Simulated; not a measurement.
## MnAu: the effect of Hubbard term

MnAu:

```
Au Mn
1.0
     3.20776    0.00000    0.00000
     0.00000    3.20776    0.00000
     0.00000    0.00000    3.20776
Au Mn
1 1
Direct
  0.00000 0.00000 0.00000
  0.50000 0.50000 0.50000
```

The cell comes from a database or a generator and needn't be the stable form of this composition.

Alike in all runs:

```yaml
Program: an electronic-structure code
Task: density of states
Functional: PBEsol
Potentials_or_basis: all-electron LAPW, scalar-relativistic
Cutoff: 252 eV
Density_cutoff: 1008 eV
Basis_error_allowed: 0.001 eV/atom
k_mesh: 8 × 8 × 8
Occupations: fermi-dirac, width 0.05 eV
Spin: collinear spin, ferromagnetic start
Starting_moments: "[0.0, 4.0] μB"
```

Task: One run gave: pressure 7.0 GPa; moment 4.70 μB. Which Hubbard term did it use?
A. Au d U = 8 eV, Mn d U = 8 eV
B. Au d U = 2 eV, Mn d U = 2 eV
C. none
D. Au d U = 6 eV, Mn d U = 6 eV
E. Au d U = 4 eV, Mn d U = 4 eV

Result: E.

```tsv
Hubbard term	pressure (GPa)	moment (μB)
none	-6.0	4.06
Au d U = 2 eV, Mn d U = 2 eV	0.9	4.43
Au d U = 4 eV, Mn d U = 4 eV	7.0	4.70
Au d U = 6 eV, Mn d U = 6 eV	11.1	4.77
Au d U = 8 eV, Mn d U = 8 eV	15.2	4.89
```

Caveats: the magnetic state may not be the lowest (some runs); U is the effective U less J, on atomic orbitals that reach past the spheres (some runs); the U is typed as a test and isn't derived for this compound (some runs).

Not every run made on this cell is shown here.

Time and hardware: 5 timed runs behind this (inputs of 2 atoms) took 18 to 24 s of wall time each (median 24 s), on 2 threads of Arm Neoverse V1. Launch command: `dft run input.yaml --threads 2 --pin off --max-ram 6144MiB --backend cpu --events-out ev --progress --plain --runs-dir out`. The hosts were shared, and the program was a development build.
